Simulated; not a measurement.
**Turning moments in Fe (P-1)**

The geometry is a structure from the Materials Project, held fixed and not relaxed.

Settings: PBE, 13×12×7 k mesh, Fermi–Dirac smearing of 0.05 eV. PAW means the program on its default frozen-core files; LAPW is all-electron LAPW. Site moments are integrated in spheres about the atoms, whose radii differ between the methods.

The first input and its command:

```yaml
crystal:
  lattice:
    - [2.4153734936, 0.0, 0.0]
    - [1.2012560615, 2.3586740141, 0.0]
    - [0.0072576999, -0.0001609533, 4.2730867543]
  atoms:
    - { symbol: Fe, position: [0.86300463, 0.77051534, 0.7500009], spin: 2.6, spin_axis: [0.0, 0.0, 1.0] }
    - { symbol: Fe, position: [0.13699537, 0.22948466, 0.2499991], spin: 2.6, spin_axis: [0.0, 0.0, 1.0] }
magnetization:
  noncollinear: true
kpoints:
  mp_grid: { grid: [13, 12, 7] }
scf:
  occupations: { method: fermi_dirac, width: 0.05 }
  lower_state_search: "off"
hamiltonian:
  xc: pbe
  pseudopotentials: { kind: paw }
output:
  eigenvalues: false
```

Command: `dft run input.yaml --threads 2 --pin off --max-ram 4096MiB --backend cpu --events-out ev --progress --plain --runs-dir out`

The input for «start Fe1↑ Fe2↓ on spinors» by LAPW differs from it in these lines, output keys apart:

```diff
-    - { symbol: Fe, position: [0.13699537, 0.22948466, 0.2499991], spin: 2.6, spin_axis: [0.0, 0.0, 1.0] }
+    - { symbol: Fe, position: [0.13699537, 0.22948466, 0.2499991], spin: 2.6, spin_axis: [0.0, 0.0, -1.0] }
-  pseudopotentials: { kind: paw }
+  pseudopotentials: { kind: all_electron, lapw: { basis_error: 0.001 } }
```

The runs use spinors without spin–orbit coupling. In the held states a penalty keeps the direction of every atom that starts with a moment, the untilted ones along z, with sizes free, and the energy is taken at the target. Energies count from the run that starts parallel.

```csv
state,ΔF PAW (meV/atom),ΔF LAPW (meV/atom),"largest moment, PAW (μB)","size of M, PAW (μB/cell)",directions kept
parallel moments on spinors,0.0,0.0,2.56,5.09,yes
Fe2 tilted by 30° from z and held,+5.8,+5.7,2.53,4.85,yes
Fe2 tilted by 60° from z and held,+21.9,–,2.45,4.20,yes
Fe2 tilted by 90° from z and held,+46.0,–,2.33,3.25,yes
Fe2 tilted by 120° from z and held,+67.9,+68.2,2.20,2.15,yes
Fe2 tilted by 150° from z and held,+82.1,–,2.12,1.09,yes
start Fe1↑ Fe2↓ on spinors,+87.6,+88.5,2.09,0.00,yes
```

Fit ΔF(θ) = A(1 − cos θ) + B sin²θ to the PAW points, the reversed state at 180° included. How well does a Heisenberg model do?

A = +44.0 and B = +1.5 meV/atom, with a worst miss of 1.2 meV/atom. B is small beside A, so bilinear exchange describes the turn well.

For the state «Fe2 tilted by 120° from z and held», by PAW: Site moments (μB): Fe1 (0.00, 0.00, 2.20); Fe2 (1.91, 0.00, -1.10). Cell moment 2.15 μB.

The runs typed with the search for lower states off end where their start leads. These are results for the start and cell typed. The real compound can order otherwise, in a larger cell, or not at all, since semilocal functionals at zero temperature often overstate magnetism.

Time and hardware: 11 timed runs behind this (inputs of 2 atoms) took 65 s to 17 min of wall time each (median 2.2 min), on 2 threads of Arm Neoverse V1. The hosts were shared, and the program was a development build.
